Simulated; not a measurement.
## Stress against strain in InTe

```
CELL_PARAMETERS angstrom
0.00000 2.88500 2.88500
2.88500 0.00000 2.88500
2.88500 2.88500 0.00000
ATOMIC_POSITIONS crystal
In 0.00000 0.00000 0.00000
Te 0.50000 0.50000 0.50000
```

Atom numbers follow the list: In1, Te2.

The cell comes from COD entry 1537681, which wasn't checked; take it as a given geometry.

No spin–orbit coupling, which matters for the heavy atoms here.

Theory: DFT, PBEsol, all-electron LAPW, scalar-relativistic.

The runs use a Γ-centred 10×10×10 k mesh, Fermi–Dirac smearing of 0.03 eV, basis error target 0.5 meV/atom, no spin polarisation.

The strain is applied along the Cartesian axes of the cell as listed (the other components stay zero). Fractional coordinates are held (clamped ions).

σ is the change of stress from the unstrained cell, whose pressure is 15.62 GPa (positive in compression); in σ tension is positive, so slopes are stress–strain coefficients at that pressure. In a metal the k mesh adds noise.

Only quantities that a quadratic follows smoothly over the whole series are listed; rougher ones are left out.

```csv
εxx = εyy,σzz (GPa),σxx (GPa)
-0.0200,-2.46,-6.69
-0.0100,-1.12,-3.21
0.0000,0.00,0.00
0.0200,1.76,5.53
```

Fit the series and read off the stiffness at zero strain.

Least-squares fits y = p0 + p1 x + p2 x² to the rows give σzz (GPa): p1 = 105, p2 = -900; σxx (GPa): p1 = 306, p2 = -1400. So 2 C12 = 105 GPa and C11 + C12 = 306 GPa.

One run, at εxx = εyy = 0.0100, is withheld. Predict its row.

The fits give 0.97, 2.91; the run gave 0.89, 2.95.

Cost: 5 timed runs behind this (inputs of 2 atoms) needed 25 to 42 s of wall time each (median 40 s), on one thread of Arm Neoverse V1 or Arm Neoverse V2. Launch command: `dft run input.yaml --threads 1 --pin off --max-ram 3072MiB --backend cpu --events-out ev --progress --plain --runs-dir out`. The hosts were shared, and the program was a development build.
